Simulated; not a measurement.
# What DFT gives for YbGe₂Ru₂

```yaml
crystal:
  lattice:
    - [-2.11421, 2.11421, 4.91103]
    - [2.11421, -2.11421, 4.91103]
    - [2.11421, 2.11421, -4.91103]
  atoms:
    - { symbol: Ge, position: [0.37500, 0.37500, 0.00000] }
    - { symbol: Ge, position: [0.62500, 0.62500, 0.00000] }
    - { symbol: Ru, position: [0.75000, 0.25000, 0.50000] }
    - { symbol: Ru, position: [0.25000, 0.75000, 0.50000] }
    - { symbol: Yb, position: [0.00000, 0.00000, 0.00000] }
```

Single point with PBE, with U = 2.54 eV and J = 0.53 eV on Ru d, U = 3.78 eV and J = 0.85 eV on Yb f (all-electron-ortho-atomic projectors), no spin polarisation. Cutoff 420 eV, PAW datasets, 6×6×6 Γ-centred k mesh, cold filling (width 0.0308 eV).

Is there a gap?

It is a metal, with about 3.2 states/eV a cell as the mean within 0.25 eV of the Fermi level, mostly Ru d (45 %), Yb f (30 %) and Ge p (12 %).

Is the cell too large or too small?

The pressure is 3.1 GPa (compression positive), so with the atoms held at these fractions the cell would first expand; the forces are large, so a full relaxation may end otherwise. The principal stresses 2.1, 2.1, 4.9 GPa differ, so its shape would change too.

Which atom feels the largest force, and which way?

The largest is on Ge1 (and as large on other atoms): 1.02 eV/Å, components (0.00, 0.00, -1.02). It makes 60° with the line to a nearest neighbour, Ru3 at 2.44 Å.

Describe some of the short contacts.

Ge–Ru at 2.44 Å: least valence density 0.51 e/Å³ and ELF 0.41 there. Ge–Ge at 2.46 Å: least valence density 0.46 e/Å³ and ELF 0.66 there. Yb–Ge at 3.23 Å: least valence density 0.12 e/Å³ and ELF 0.11 there. These are pseudo-fields; inside the PAW spheres they differ from the all-electron ones.

Which element gives electrons and which takes them?

Bader charges in e: Yb +1.38, Ge -0.08, Ru -0.61. In the mean Yb gives up most and Ru takes most.

Origin: a database entry at a rescaled volume. Caveats: no spin polarisation, so a magnetic state may lie lower; the k mesh is coarse if the cell is a metal.

Time and hardware: the run behind this (5 atoms in its input) took 43 s of wall time on one thread (processor not recorded). The program was a development build.
